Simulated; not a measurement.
Input of a run:

input.yaml

```yaml
crystal:
  lattice:
    - [4.965, 0.0, 0.0]
    - [0.0, 4.965, 0.0]
    - [0.0, 0.0, 5.024]
  atoms:
    - { symbol: Pb, position: [0.496766, 0.002434, 0.502686] }
    - { symbol: Pb, position: [-0.011277, 0.494648, 0.498908] }
    - { symbol: Pb, position: [0.491725, 0.510891, 0.004465] }
    - { symbol: Sr, position: [-0.001559, -0.003518, 0.003915] }
hamiltonian:
  xc: pbe
  pseudopotentials: { kind: paw }
kpoints:
  mp_grid: { grid: [6, 6, 6] }
scf:
  occupations: { method: fermi_dirac, width: 0.05 }
output:
  forces: true
  stress: true
  eigenvalues: true
```

Potentials or basis: built-in PAW.

Run with:

```sh
$ dft run input.yaml --threads 2 --pin off --max-ram 5120MiB --backend cpu --events-out ev --progress --plain --runs-dir out
```

(1) Predict the largest force.

(2) Predict the pressure.

Answers

(1) 0.180 eV/Å.

(2) 1.5 GPa.

Cost: the PBE single point behind this (4 atoms in its input) took 21 s of wall time on 2 threads of Arm Neoverse V1, with a peak memory of 0.54 GiB. The host was shared with other jobs. The program was a development build.
